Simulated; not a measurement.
# LaCoSi (P4/nmm): relaxation of cell and atoms with PBEsol

Aim: the relaxation of cell and atoms of LaCoSi with PBEsol.

Program: an electronic-structure code. These are calculated values, not measurements. Logs are shortened: lines on timing, memory, paths and dates and some standing lists are left out, and cuts for length are marked.

**1. The crystal as given**

Symmetry: P4/nmm, No. 129, tetragonal system. The conventional cell has a = 4.061 Å, b = 4.061 Å, c = 7.304 Å, α = 90.00°, β = 90.00°, γ = 90.00°. La (site symmetry 4mm) is surrounded by 4 Co at 3.01 Å and 5 Si at 3.08 to 3.35 Å. Co (site symmetry -4m2) is surrounded by 4 Si at 2.32 Å. Si (site symmetry 4mm) has 4 Co at 2.32 Å as nearest neighbours.

The cell comes from a database or a generator and needn't be the stable form of this composition.

**2. Relaxation of cell and atoms, PBEsol, collinear spin, ferromagnetic start**

Contents of input.yaml:

```yaml
crystal:
  lattice:
    - [4.06113066, 0.0, 0.0]
    - [0.0, 4.06113066, 0.0]
    - [0.0, 0.0, 7.30427839]
  atoms:
    - { symbol: La, position: [0.5, 0.0, 0.69518019] }
    - { symbol: La, position: [0.0, 0.5, 0.30481981] }
    - { symbol: Co, position: [0.5, 0.5, 0.0], spin: 2.0 }
    - { symbol: Co, position: [0.0, 0.0, 0.0], spin: 2.0 }
    - { symbol: Si, position: [0.5, 0.0, 0.15400196] }
    - { symbol: Si, position: [0.0, 0.5, 0.84599804] }
hamiltonian:
  xc: pbesol
  pseudopotentials: { kind: paw }
magnetization:
  spin_polarized: true
kpoints:
  mp_grid: { grid: [7, 7, 4] }
scf:
  occupations: { method: fermi_dirac, width: 0.05 }
output:
  forces: true
  stress: true
  eigenvalues: true
relax:
  f_tol: 0.01
  max_steps: 40
  cell: { stress_tol: 0.05 }
```

Potentials or basis: built-in PAW.

On the command line:

```bash
> dft run input.yaml --threads 2 --pin off --max-ram 5632MiB --backend cpu --events-out ev --progress --plain --runs-dir out
```

What it wrote:

```text
Warning: RAYON_NUM_THREADS=2 ignored (pool sized by the plan → 2); use --threads N
Engine: dft, aarch64-unknown-linux-gnu
Pseudopotentials: kind: paw
Pseudopotential: La, paw, valence charge 11, recommended cutoff 420 eV (normal), La.paw
Pseudopotential: Co, paw, valence charge 17, recommended cutoff 420 eV (normal), Co.paw
Pseudopotential: Si, paw, valence charge 4, recommended cutoff 420 eV (normal), Si.paw
Functional definition: PBEsol
  exchange = pbesol_x
  correlation = pbesol_c
Crystal: 6 atoms, lattice volume = 120.468 Å³
Basis set: ecut = 420 eV, 2377 PW (Γ), exchange–correlation on 60×60×100 points (8 copies of the dense FFT grid, shifted against one another)
Bands: 41, of which v1, the nominal top of the filled ones, is band 32 counted from 1 (31 counted from 0)
Symmetry: 16 space group operations
Space group: P4/nmm (ITA 129), of the structure as read, at distance tolerance 4.9e-5 Å
Magnetic group: BNS 129.411 (UNI 1071), of the structure as read, at distance tolerance 4.9e-5 Å
k-points: 30 of 196
Non-local potential: La, projectors of the file, l = 0: 3, l = 1: 2, l = 2: 2, l = 3: 3
Non-local potential: Co, projectors of the file, l = 0: 3, l = 1: 2, l = 2: 3, l = 3: 1
Non-local potential: Si, projectors of the file, l = 0: 2, l = 1: 2, l = 2: 2
PAW form: soft (Blöchl's): semilocal exchange-correlation on the pseudo side does not see the compensation charge
PAW frozen core: La, regenerated for the run's functional, and the local potential with it (the file was generated under x = pbe(κ = 0.804, μ = 0.2195149727645171), c = pbe(β = 0.06672455060314922))
PAW frozen core: Co, regenerated for the run's functional, and the local potential with it (the file was generated under x = pbe(κ = 0.804, μ = 0.2195149727645171), c = pbe(β = 0.06672455060314922))
PAW frozen core: Si, regenerated for the run's functional, and the local potential with it (the file was generated under x = pbe(κ = 0.804, μ = 0.2195149727645171), c = pbe(β = 0.06672455060314922))
PAW one-centre angular grid: La, 590 points (default); XC on 64 Gauss nodes
PAW one-centre angular grid: Co, 590 points (default); XC on 64 Gauss nodes
PAW one-centre angular grid: Si, 110 points (default); XC on 64 Gauss nodes
Initial density: superposition of atomic densities (chi_scale 0.1, normalization cell, long waves kept (reshape's long-wave potential 0.10 eV rms))
Starting moments: Σ|m| = 4 μB on 2 of 6 sites
Initial wavefunctions: pseudopotential atomic-orbital guess
Functional: x = pbesol(κ = 0.804, μ = 0.12345679012345678), c = pbesol(β = 0.046)
SCF iter   1: F=—  HF=-23760.945343 eV  |F-HF|=—  |Δ(HF+E_count)|=         —  Δρ=1.22e-1 (↑1.22e-1 ↓8.72e-2)  dr2=4.17e1  dr2_m=4.61e-1  M=2.327 μB ∫|m|=3.932 μB  β_m=0.30  ethr=3.10e-3  ⟨swp⟩=7.0  Hψ=10968  notcnv=0
Mixer restart at iter 1: flushing history
preconditioner: auto → Kerker (q_TF=auto, 2.455 Å⁻¹)  [metal: Δε(μ)=0.016 eV  Ē_g=8.213 eV  σ=0.050 eV  W_gap=0.08  n_scr=36 (ndim 8)  ℏωp=22.4 eV  f_vac=0.000  D(μ)=6.37/eV (n_scr^D=54)]
[... 141 lines left out ...]
Entropy (-TS):   -0.025423 eV (-4.237 meV/atom)
Fermi energy:    13.161917 eV
--- Per-component energies (eV) ---
  E_band       = -646.823040
  E_kinetic    = 1389.690883
  E_local      = -10984.609704  (includes V_loc(G=0)·N_el)
  E_nonlocal   = 1157.327890
  E_hartree    = 4855.035936
  E_xc         = -708.442063
  E_vxc        = -806.205633  (∫ρ·V_xc dr)
  E_paw        = -14622.234972  (= ΣΔE_a)
  E_vpaw       = -1113.098286  (= ΣTr[D̂ρ^β])
  E_aug_tail   = 0.000223  (compensation charges beyond the density's cutoff)
  E_ewald      = -4843.398618
  E_core_change = 0.778979  (= ΣΔE_core)
  E_smearing   = -0.025423  (= −TS)
  E_closure    = -0.000000  (closes the sum)
  Σ components = -23755.876871   (vs F -23755.876871, Δ=0.00e0)
--- Forces (eV/Å), atoms counted from 1 ---
  atom   1  La     0.00000000     0.00000000     0.00058258
  atom   2  La     0.00000000     0.00000000    -0.00058258
  atom   3  Co     0.00000000     0.00000000     0.00000000
  atom   4  Co     0.00000000     0.00000000    -0.00000000
  atom   5  Si     0.00000000     0.00000000     0.00019816
  atom   6  Si     0.00000000     0.00000000    -0.00019816
  max |Σ_I F_I| component: 1.08e-19 eV/Å
--- Stress (GPa, compression-positive) ---
       -0.021733       0.000000       0.000000
        0.000000      -0.021733       0.000000
        0.000000       0.000000      -0.011121
  P = ⅓ Tr σ = -0.0182 GPa (-0.182 kbar)
--- Band table (eV; the first three rows and the last of 60) ---
  k-point 0 ↑: bands = ["-81.5814", "-81.5743", "-45.1194", "-45.1194", "-45.0760", "-45.0760", "-44.8496", "-44.8405", "-19.1184", "-19.0212", "-3.3199", "-2.7943", "-2.7943", "-2.7429", "-2.5804", "-2.5804", "3.5235", "5.4572", "8.7793", "9.7400", "9.9782", "9.9782", "9.9894", "10.6098", "10.9120", "10.9120", "12.1218", "12.1648", "12.1648", "12.3253", "12.5157", "12.9815", "13.1159", "13.1912", "14.4905", "14.8453", "14.8453", "15.0701", "15.1590", "15.1590", "15.5240"]
  k-point 1 ↑: bands = ["-81.5815", "-81.5743", "-45.1194", "-45.1194", "-45.0760", "-45.0760", "-44.8496", "-44.8405", "-19.1165", "-19.0230", "-3.2655", "-2.8157", "-2.7940", "-2.7940", "-2.5807", "-2.5807", "3.6611", "5.4162", "8.6761", "9.4198", "9.9691", "9.9691", "9.9898", "10.7020", "10.9044", "10.9044", "12.1038", "12.1706", "12.2211", "12.2211", "12.3813", "12.5157", "13.5417", "13.7771", "14.9136", "14.9136", "14.9313", "15.0487", "15.1432", "15.1432", "15.5077"]
  k-point 2 ↑: bands = ["-81.5815", "-81.5743", "-45.1194", "-45.1194", "-45.0760", "-45.0760", "-44.8496", "-44.8405", "-19.1146", "-19.0250", "-3.1854", "-2.9137", "-2.7937", "-2.7937", "-2.5811", "-2.5811", "3.8181", "5.3510", "8.6409", "9.0765", "9.9602", "9.9602", "9.9903", "10.8230", "10.8969", "10.8969", "11.9590", "12.0851", "12.1759", "12.2803", "12.2803", "12.5157", "13.8517", "14.0738", "14.9203", "14.9203", "15.0192", "15.2963", "15.2963", "15.3355", "15.3355"]
  k-point 29 ↓: bands = ["-81.1945", "-81.1941", "-44.6962", "-44.6940", "-44.6454", "-44.6432", "-44.5800", "-44.5796", "-19.0097", "-19.0052", "-3.3018", "-3.2922", "-3.0679", "-2.9984", "-2.8806", "-2.8257", "5.3232", "5.4225", "8.2107", "8.3242", "10.2134", "10.4170", "10.8731", "10.9925", "11.3622", "11.4320", "11.6457", "11.6586", "11.7410", "12.0005", "12.1057", "12.3653", "13.5378", "13.6287", "14.0791", "14.2292", "15.2629", "15.3446", "15.4384", "15.4425", "15.5178"]
--- Relaxed structure (6 steps of the walk, 6 accepted, 1 SCFs on fresh bases) ---
  F+E_penalty+E_count = -23755.87687098 eV   max|allowed force component| = 5.826e-4 eV/Å   (the final SCF, on the basis selected at the relaxed cell)
  cell:  # Å, volume = 114.4250 Å³
    - [3.984328913332777, 1.4252997538368913e-33, 0.0]
    - [1.3461164341792863e-33, 3.984328913332777, 0.0]
    - [0.0, 0.0, 7.207932519154019]
  atoms:
    - { symbol: La, position: [0.49999999999999994, -9.447648653303729e-36, 0.685448112215561] }
    - { symbol: La, position: [-7.286421837188492e-35, 0.49999999999999994, 0.31455188778443893] }
    - { symbol: Co, position: [0.49999999999999994, 0.49999999999999994, -1.7812062157485826e-19] }
    - { symbol: Co, position: [3.383863700660419e-35, -5.557440384296308e-37, -1.7812062157485826e-19] }
    - { symbol: Si, position: [0.49999999999999994, -3.519712243387658e-36, 0.16017011216175442] }
    - { symbol: Si, position: [5.162244623635237e-35, 0.49999999999999994, 0.8398298878382455] }
```

Wall time 3.8 min (2 threads of Arm Neoverse N1, shared host); peak memory 0.58 GiB.

What came out:

- Free energy: -23755.8769 eV
- Relaxed volume: 19.07 Å³/atom
- Relaxed cell: a = 3.984 Å, b = 3.984 Å, c = 7.208 Å, α = 90.00°, β = 90.00°, γ = 90.00°
- Space group after relaxing (to 0.05 Å): P4/nmm (No. 129)
- Energy gained by relaxing: 9.7 meV/atom
- Ionic steps: 7
- Pressure after relaxing: 0.0 GPa
- Band gap on the k mesh: none (metal or under the smearing width)
- Net moment: 0.52 μB per cell
- Absolute moment: 0.78 μB per cell
- Site moments: La -0.01; Co +0.32; Si -0.01 μB

The path:
```tsv
step	energy change (eV)	largest force (eV/Å)	volume (Å³)
1	0.0000	0.0883	120.47
2	-0.0214	0.1681	110.36
3	-0.0558	0.0714	115.22
4	-0.0580	0.0350	114.68
5	-0.0591	0.0094	114.30
6	-0.0592	0.0007	114.43
7	-0.0580	0.0006	114.43
```

Final structure:
```xyz
6
Lattice="3.9843 0.0000 0.0000 0.0000 3.9843 0.0000 0.0000 0.0000 7.2079" Properties=species:S:1:pos:R:3 pbc="T T T"
La    1.9922    0.0000    4.9407
La    0.0000    1.9922    2.2673
Co    1.9922    1.9922    0.0000
Co    0.0000    0.0000    0.0000
Si    1.9922    0.0000    1.1545
Si    0.0000    1.9922    6.0534
```

Levels at points of the mesh, in eV from the Fermi level:
Spin up:
| k point | band 29 | band 30 | band 31 | band 32 | band 33 | band 34 | band 35 | band 36 |
| --- | --- | --- | --- | --- | --- | --- | --- | --- |
| (0.00, 0.00, 0.00) | -1.00 | -0.84 | -0.65 | -0.18 | -0.05 | 0.03 | 1.33 | 1.68 |
| (0.00, 0.00, -0.50) | -0.99 | -0.88 | -0.88 | -0.65 | 0.69 | 0.91 | 1.76 | 1.76 |
Spin down:
| k point | band 30 | band 31 | band 32 | band 33 | band 34 | band 35 |
| --- | --- | --- | --- | --- | --- | --- |
| (0.00, 0.00, 0.00) | -0.66 | -0.20 | -0.06 | 0.01 | 0.18 | 1.36 |
| (0.00, 0.00, -0.50) | -0.74 | -0.74 | 0.01 | 0.72 | 1.09 | 1.75 |

Caveat: the plane-wave basis is chosen anew once the cell has moved, so the energies of steps on either side of that aren't comparable; the PAW data sets come from PBE, with cores solved anew for the run's functional, which leaves a small shift of forces and pressure. The run has no spin-orbit coupling, so splittings on La are missing.

**3. For comparison**

An earlier run on the cell as given: functional PBEsol; potentials or basis built-in PAW; cutoff 420 eV (not typed: the program's choice for these potentials); k mesh 7 × 7 × 4; occupations fermi-dirac, width 0.05 eV; collinear spin, ferromagnetic start; starting moments [0.0, 0.0, 2.0, 2.0, 0.0, 0.0] μB.

* Pressure: -2.7 GPa
* Largest force: 0.088 eV/Å
* Band gap on the k mesh: none (metal or under the smearing width)
* Net moment: 0.74 μB per cell
* Absolute moment: 1.09 μB per cell
* Site moments: La -0.02; Co +0.45; Si -0.01 μB
